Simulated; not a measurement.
LiBr: the effect of functional

Crystal: LiBr.

```
Br Li
1.0
     0.00000    2.69450    2.69450
     2.69450    0.00000    2.69450
     2.69450    2.69450    0.00000
Br Li
1 1
Direct
  0.50000 0.50000 0.50000
  0.00000 0.00000 0.00000
```

The cell isn't the ideal one: volume scaled by 0.94.

Alike in all runs:

```yaml
Program: an electronic-structure code
Task: single point
Potentials_or_basis: all-electron LAPW, scalar-relativistic
Basis_error_allowed: 0.001 eV/atom
k_mesh: 8 × 8 × 8
Occupations: fermi-dirac, width 0.05 eV
Spin: no spin polarisation
```

One run gave: gap on the mesh 5.04 eV; pressure 0.3 GPa. Which functional did it use?
A. PBEsol
B. LDA
C. r2SCAN

A.

```csv
functional,cutoff,gap on the mesh (eV),pressure (GPa)
LDA,150 eV (chosen from the basis error),4.93,-1.3
PBEsol,149 eV (chosen from the basis error),5.04,0.3
r2SCAN,149 eV (chosen from the basis error),6.13,1.6
```

A k mesh can miss the band edges.

Time and hardware: 3 timed runs behind this (inputs of 2 atoms) took 2 to 3 s of wall time each, on one thread of Intel Xeon Platinum 8488C (Sapphire Rapids). The hosts were shared, and the program was a development build.
